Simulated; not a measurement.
Yb: equation of state with PBE

Crystal: Yb.

```
Yb
1.0
    -2.15148    2.15148    2.15148
     2.15148   -2.15148    2.15148
     2.15148    2.15148   -2.15148
Yb
1
Direct
  0.00000 0.00000 0.00000
```

This isn't the form of Yb at room conditions, which is fcc.

```json
{"Program": "unnamed code", "Task": "equation of state", "Functional": "PBE", "Potentials or basis": "built-in PAW", "Cutoff": "420 eV", "Density cutoff": "1680 eV", "k mesh": "9 × 9 × 9", "Occupations": "fermi-dirac, width 0.05 eV", "Spin": "collinear spin, ferromagnetic start", "Starting moments": "[1.0] μB"}
```

```yaml
Equilibrium_volume: "34.58 Å³/atom (rough: see the caveat)"
Bulk_modulus: 20 GPa (rough)
```

Energy against volume, from the lowest point:
```tsv
volume (Å³/atom)	energy (meV/atom)
37.446	0.00
38.242	7.66
39.039	16.70
39.836	26.97
40.633	38.36
41.429	50.72
42.226	63.96
```

All runs of the series together: 31 s on 1 thread of Arm Neoverse V2, with other jobs on the host.

Caveat: the minimum lies near or beyond the end of the volumes run. The state reached can hang on the start; a lower one may exist.
